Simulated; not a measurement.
GaAs:

```
As Ga
1.0
    -2.47805    2.63170    1.48483
     2.47805   -2.63170    1.48483
     2.47805    2.63170   -1.48483
As Ga
1 1
Direct
  0.95242 0.95242 0.00000
  0.60206 0.10206 0.50000
```

Measurements of this composition are mostly on another form, of space group No. 216.

```yaml
Program: an electronic-structure code
Task: relaxation of cell and atoms
Functional: PBE
Dispersion: D3(BJ)
Potentials_or_basis: built-in PAW
Cutoff: "420 eV (not typed: the program's choice for these potentials)"
k_mesh: 10 × 10 × 10
Occupations: fermi-dirac, width 0.05 eV
Spin: no spin polarisation
```

At the start: volume 19.37 Å³/atom.

How do energy, volume and symmetry change on relaxing?

It ends after 9 steps and the volume is 18.40 Å³/atom (-5.0 %); space group I-4m2 (No. 119, to 0.05 Å).

The path:
```
step  energy change (eV)  largest force (eV/Å)  volume (Å³)
   1              0.0000                0.0163        38.73
   2             -0.0201                0.0323        36.25
   3             -0.0248                0.0505        36.78
   4             -0.0314                0.0645        37.34
   5             -0.0350                0.0373        37.02
   6             -0.0365                0.0016        36.83
   7             -0.0366                0.0014        36.80
   8             -0.0366                0.0005        36.80
   9             -0.0361                0.0004        36.80
```

Final structure:
```
As Ga
1.0
    -2.54089    2.54220    1.42443
     2.54089   -2.54220    1.42443
     2.54089    2.54220   -1.42443
As Ga
1 1
Direct
  0.90278 0.90278 0.00000
  0.65170 0.15170 0.50000
```

Caveat: the plane-wave basis is chosen anew once the cell has moved, so the energies of steps on either side of that aren't comparable; pairwise dispersion overbinds metals, which lowers pressure and volume.

The PBE+D3(BJ) cell relaxation behind this (2 atoms in its input) took 67 s of wall time on 2 threads of Intel Xeon Platinum 8488C (Sapphire Rapids), with a peak memory of 0.5 GiB. Launch command: `dft run input.yaml --threads 2 --pin off --max-ram 5632MiB --backend cpu --events-out ev --progress --plain --runs-dir out`. The host was shared, so the time is rough. The program was a development build.
